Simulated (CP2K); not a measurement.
# V (Im-3m) in CP2K: reference runs

Aim: a first look at V with PBEsol, on the cell as given.

Everything below comes from runs of CP2K 2026.2. Logs are shortened: lines on timing, memory, paths and dates and some standing lists are left out, and cuts for length are marked.

## 1. Starting point

Symmetry: Im-3m, No. 229, cubic system. Conventional cell: a = 3.029 Å, b = 3.029 Å, c = 3.029 Å, α = 90.00°, β = 90.00°, γ = 90.00°. V (site symmetry m-3m) is surrounded by 8 V at 2.62 Å.

## 2. Single point, PBEsol, collinear spin, ferromagnetic start

Input file v_scf.inp:

```
&GLOBAL
  PROJECT v_scf
  RUN_TYPE ENERGY_FORCE
  PRINT_LEVEL LOW
&END GLOBAL
&FORCE_EVAL
  METHOD QS
  STRESS_TENSOR ANALYTICAL
  &DFT
    BASIS_SET_FILE_NAME BASIS_MOLOPT_UZH
    POTENTIAL_FILE_NAME POTENTIAL_UZH
    UKS T
    MULTIPLICITY 4
    &MGRID
      CUTOFF 450
      REL_CUTOFF 60
      NGRIDS 5
    &END MGRID
    &QS
      METHOD GPW
      EPS_DEFAULT 1.0E-10
    &END QS
    &KPOINTS
      SCHEME MONKHORST-PACK 12 12 12
      GAMMA_CENTERED T
      SYMMETRY T
      SYMMETRY_BACKEND SPGLIB
    &END KPOINTS
    &SCF
      SCF_GUESS ATOMIC
      EPS_SCF 1.0E-6
      MAX_SCF 150
      ADDED_MOS 11 14
      CHOLESKY OFF
      EPS_EIGVAL 1.0E-7
      &DIAGONALIZATION ON
        ALGORITHM STANDARD
      &END DIAGONALIZATION
      &MIXING ON
        METHOD PULAY_MIXING
        ALPHA 0.4
        BETA 1.5
        NBUFFER 6
      &END MIXING
      &SMEAR ON
        METHOD FERMI_DIRAC
        ELECTRONIC_TEMPERATURE [K] 580.226
      &END SMEAR
    &END SCF
    &XC
      &XC_FUNCTIONAL
        &PBE
          PARAMETRIZATION PBESOL
        &END PBE
      &END XC_FUNCTIONAL
    &END XC
    &PRINT
      &KPOINTS ON
      &END KPOINTS
      &MULLIKEN ON
      &END MULLIKEN
      &MO ON
        ENERGIES T
        OCCUPATION_NUMBERS T
        &EACH
          QS_SCF 0
        &END EACH
        ADD_LAST NUMERIC
      &END MO
      &LOWDIN ON
      &END LOWDIN
      &HIRSHFELD ON
        SHAPE_FUNCTION DENSITY
      &END HIRSHFELD
      &E_DENSITY_CUBE ON
        STRIDE 1
      &END E_DENSITY_CUBE
      &V_HARTREE_CUBE ON
        STRIDE 1
      &END V_HARTREE_CUBE
      &ELF_CUBE ON
        STRIDE 1
      &END ELF_CUBE
    &END PRINT
  &END DFT
  &SUBSYS
    &CELL
      A 2.6229311404 0.0000000000 0.0000000000
      B -0.8743103801 2.4729231947 0.0000000000
      C -0.8743103801 -1.2364615973 2.1416143082
      PERIODIC XYZ
    &END CELL
    &COORD
      SCALED
      V   0.0000000000 0.0000000000 0.0000000000
    &END COORD
    &KIND V
      BASIS_SET TZVP-MOLOPT-PBE-GTH-q13
      POTENTIAL GTH-PBE-q13
      MAGNETIZATION 2.0
    &END KIND
    &PRINT
      &ATOMIC_COORDINATES ON
      &END ATOMIC_COORDINATES
      &CELL ON
      &END CELL
    &END PRINT
  &END SUBSYS
  &PRINT
    &FORCES ON
    &END FORCES
    &STRESS_TENSOR ON
    &END STRESS_TENSOR
  &END PRINT
&END FORCE_EVAL
```

Potentials or basis: POTENTIAL_UZH V GTH-PBE-q13; TZVP-MOLOPT-PBE-GTH basis.

Launch:

```
$ OMP_NUM_THREADS=1 cp2k.psmp -i v_scf.inp -o v_scf.out
```

v_scf.out:

```text

 CP2K| version string:                                       CP2K version 2026.2
 CP2K| Input file name                                                 v_scf.inp

 GLOBAL| Force Environment number                                              1
 GLOBAL| Basis set file name                                    BASIS_MOLOPT_UZH
 GLOBAL| Potential file name                                       POTENTIAL_UZH
 GLOBAL| MM Potential file name                                     MM_POTENTIAL
 GLOBAL| Coordinate file name                                      __STD_INPUT__
 GLOBAL| Method name                                                        CP2K
 GLOBAL| Project name                                                      v_scf
 GLOBAL| Run type                                                   ENERGY_FORCE
 GLOBAL| FFT library                                                       FFTW3
[... 6 lines left out ...]
 GLOBAL| Total number of message passing processes                             1
 GLOBAL| Number of threads for this process                                    1
 GLOBAL| CPU model name                                            AMD EPYC 7571

 CELL| Volume [angstrom^3]:                                            13.891168
 CELL| Vector a [angstrom]:       2.623     0.000     0.000   |a| =     2.622931
 CELL| Vector b [angstrom]:      -0.874     2.473     0.000   |b| =     2.622931
 CELL| Vector c [angstrom]:      -0.874    -1.236     2.142   |c| =     2.622931
 CELL| Angle (b,c), alpha [degree]:                                   109.471221
 CELL| Angle (a,c), beta  [degree]:                                   109.471221
 CELL| Angle (a,b), gamma [degree]:                                   109.471221
 CELL| Numerically orthorhombic:                                              NO
 CELL| Periodicity                                                           XYZ

 CELL_REF| Volume [angstrom^3]:                                        13.891168
 CELL_REF| Vector a [angstrom     2.623     0.000     0.000   |a| =     2.622931
 CELL_REF| Vector b [angstrom    -0.874     2.473     0.000   |b| =     2.622931
 CELL_REF| Vector c [angstrom    -0.874    -1.236     2.142   |c| =     2.622931
 CELL_REF| Angle (b,c), alpha [degree]:                               109.471221
 CELL_REF| Angle (a,c), beta  [degree]:                               109.471221
 CELL_REF| Angle (a,b), gamma [degree]:                               109.471221
 CELL_REF| Numerically orthorhombic:                                          NO
 CELL_REF| Periodicity                                                       XYZ
[... 9 lines left out ...]
 TOTAL NUMBERS AND MAXIMUM NUMBERS

  Total number of            - Atomic kinds:                                   1
                             - Atoms:                                          1
                             - Shell sets:                                     1
                             - Shells:                                        11
                             - Primitive Cartesian functions:                  6
                             - Cartesian basis functions:                     41
                             - Spherical basis functions:                     35

  Maximum angular momentum of- Orbital basis functions:                        3
                             - Local part of the GTH pseudopotential:          2
                             - Non-local part of the GTH pseudopotential:      3

 MODULE QUICKSTEP: ATOMIC COORDINATES IN ANGSTROM

   Atom Kind Element         X             Y             Z       Z(eff)     Mass
      1    1 V    23      0.000000      0.000000      0.000000  13.0000  50.9415

 SCF PARAMETERS         Density guess:                                    ATOMIC
                        --------------------------------------------------------
                        max_scf:                                             150
                        max_scf_history:                                       0
                        max_diis:                                              4
[... 5 lines left out ...]
                        --------------------------------------------------------
                        level_shift [a.u.]:                             0.000000
                        added MOs                                        11   14
                        --------------------------------------------------------
                        Mixing method:                              PULAY_MIXING
                                                charge density mixing in g-space
                        --------------------------------------------------------
                        Smear method:                                FERMI_DIRAC
                        Electronic temperature [K]:                        580.2
                        Electronic temperature [a.u.]:                  1.84E-03
                        Accuracy threshold:                             1.00E-10
                        --------------------------------------------------------
                        No outer SCF

 *******************************************************************************
                                    Kpoints
 *******************************************************************************
 BRILLOUIN| K-point scheme                                        Monkhorst-Pack
 BRILLOUIN| K-Point grid                                            12   12   12
 BRILLOUIN| Gamma-centered k-point mesh                                     ON
 BRILLOUIN| K-point symmetry accuracy                               0.100000E-05
 BRILLOUIN| K-Point point group symmetrization                                ON
 BRILLOUIN| Symmetry backend                                             SPGLIB
 BRILLOUIN| Symmetry reduction method                                    SPGLIB
[... 49 lines left out ...]

 Number of electrons:                                                          8
 Number of occupied orbitals:                                                  8
 Number of molecular orbitals:                                                19

 Spin 2

 Number of electrons:                                                          5
 Number of occupied orbitals:                                                  5
 Number of molecular orbitals:                                                19

 Number of orbital functions:                                                 35
 Number of independent orbital functions:                                     35

 SCF WAVEFUNCTION OPTIMIZATION

  Step     Update method      Time    Convergence         Total energy    Change
  ------------------------------------------------------------------------------
     1 NoMix/Diag. 0.40E+00   41.9     0.57165817       -71.5289602485 -7.15E+01
     2 Pulay/Diag. 0.40E+00   37.0     0.01974441       -72.1983050983 -6.69E-01
     3 Pulay/Diag. 0.40E+00   37.2     0.05610300       -71.5603737112  6.38E-01
     4 Pulay/Diag. 0.40E+00   41.9     0.04343499       -71.2405721232  3.20E-01
     5 Pulay/Diag. 0.40E+00   40.0     0.00862823       -71.2050810702  3.55E-02
     6 Pulay/Diag. 0.40E+00   40.3     0.00317724       -71.1629005276  4.22E-02
     7 Pulay/Diag. 0.40E+00   40.1     0.00202473       -71.1928268062 -2.99E-02
     8 Pulay/Diag. 0.40E+00   39.9     0.00511154       -71.1941656232 -1.34E-03
     9 Pulay/Diag. 0.40E+00   38.3     0.00212248       -71.1962081324 -2.04E-03
    10 Pulay/Diag. 0.40E+00   38.2     0.00121295       -71.1966996328 -4.92E-04
    11 Pulay/Diag. 0.40E+00   38.0     0.00009533       -71.1956265022  1.07E-03
    12 Pulay/Diag. 0.40E+00   42.3     0.00000905       -71.1941133587  1.51E-03
    13 Pulay/Diag. 0.40E+00   41.7     0.00000284       -71.1941850462 -7.17E-05
    14 Pulay/Diag. 0.40E+00   39.9     0.00000005       -71.1941734817  1.16E-05

  *** SCF run converged in    14 steps ***

  Electronic density on regular grids:        -12.9999999979        0.0000000021
  Core density on regular grids:               12.9999999995       -0.0000000005
  Total charge density on r-space grids:        0.0000000017
  Total charge density g-space grids:           0.0000000017

  Overlap energy of the core charge distribution:               0.00000000000000
  Self energy of the core charge distribution:               -126.65156284009254
  Core Hamiltonian energy:                                     33.06840395241300
  Hartree energy:                                              30.86955144392968
  Exchange-correlation energy:                                 -8.47989311176392
  Electronic entropic energy:                                  -0.00067292617451
  Fermi energy:                                                 0.46444441007727

  Total energy:                                               -71.19417348167643
  Total energy (extrapolated to T->0):                        -71.19383701858918

 MO| ALPHA EIGENVALUES AND OCCUPATION NUMBERS FOR K POINT 1
 MO|
 MO|  Index      Eigenvalue [a.u.]        Eigenvalue [eV]             Occupation
 MO|      1              -1.861016             -50.640829               1.000000
 MO|      2              -0.914159             -24.875545               1.000000
 MO|      3              -0.914159             -24.875545               1.000000
 MO|      4              -0.904209             -24.604788               1.000000
 MO|      5               0.388012              10.558351               1.000000
 MO|      6               0.388012              10.558351               1.000000
[... 341 lines left out ...]
 MO|     18               1.944743              52.919136               0.000000
 MO|     19               2.197994              59.810457               0.000000
 MO| Sum:                                                               6.000000
 MO| E(Fermi):            0.464444 a.u.         12.638175 eV
 MO| Band gap:            0.000387 a.u.          0.010520 eV

 [... the levels of further k-points ...]

  Integrated spin density:                                         -0.0000002131
  Integrated absolute spin density:                                 0.0000002131

 The sum of alpha and beta density is written in Cube    file format to the file:

 v_scf-ELECTRON_DENSITY-1_0.cube

 The spin density is written in Cube    file format to the file:

 v_scf-SPIN_DENSITY-1_0.cube

 !-----------------------------------------------------------------------------!
                     Mulliken Population Analysis

 #  Atom  Element  Kind  Atomic population (alpha,beta) Net charge  Spin moment
       1     V        1         6.500000     6.500000    -0.000000    -0.000000
 # Total charge and spin        6.500000     6.500000    -0.000000    -0.000000

 !-----------------------------------------------------------------------------!

 !-----------------------------------------------------------------------------!
                           Hirshfeld Charges

  #Atom  Element  Kind  Ref Charge     Population       Spin moment  Net charge
      1       V      1      13.000    6.500   6.500           -0.000     -0.000

  Total Charge                                                           -0.000
 !-----------------------------------------------------------------------------!

 LOWDIN POPULATION ANALYSIS

 #  Atom  Element  Kind  Atomic population (alpha,beta) Net charge  Spin moment
       1     V        1         6.500000     6.500000     0.000000    -0.000000
 # Total charge and spin        6.500000     6.500000     0.000000    -0.000000

               ----- ELF is computed on the real space grid -----

 ELF is written in Cube    file format to the file:

 v_scf-ELF_S1-1_0.cube

 ELF is written in Cube    file format to the file:

 v_scf-ELF_S2-1_0.cube

 ENERGY| Total FORCE_EVAL ( QS ) energy [hartree]            -71.194173451625488

 FORCES| Atomic forces [hartree/bohr]
 FORCES|   Atom     x               y               z               |f|
 FORCES|      1  3.68241153E-15  8.54512369E-15  6.08941946E-15   1.11202663E-14
 FORCES| Sum     3.68241153E-15  8.54512369E-15  6.08941946E-15
 FORCES| Total atomic force                                       1.11202663E-14

 STRESS| Analytical stress tensor [bar]
 STRESS|                        x                   y                   z
 STRESS|      x       -1.10784162016E+05   3.39437793386E-01   4.66615408060E-01
 STRESS|      y        3.39437793386E-01  -1.10783917465E+05   8.05399453688E-01
 STRESS|      z        4.66615408060E-01   8.05399453688E-01  -1.10783103388E+05
 STRESS| 1/3 Trace                                            -1.10783727623E+05
 STRESS| Determinant                                          -1.35965248952E+15

 STRESS| Eigenvectors and eigenvalues of the analytical stress tensor [bar]
 STRESS|                        1                   2                   3
 STRESS| Eigenvalues  -1.10784434653E+05  -1.10784330089E+05  -1.10782418126E+05
 STRESS|      x           0.434713127714      0.844265001594      0.313434369009
 STRESS|      y          -0.829896735822      0.240402543844      0.503466011550
 STRESS|      z           0.349708313406     -0.478981444313      0.805158910736
```

Wall time 12 min (1 thread of AMD EPYC, shared host); peak memory 0.4 GiB.

Results:

* Free energy: -1937.2920 eV
* Pressure: -11.1 GPa
* Net moment: 0.00 μB per cell
* Absolute moment: 0.00 μB per cell

Caveat: the potentials were made for another functional, which shifts forces and pressure; the basis of atomic orbitals isn't converged, which shifts pressures, moduli and gaps.
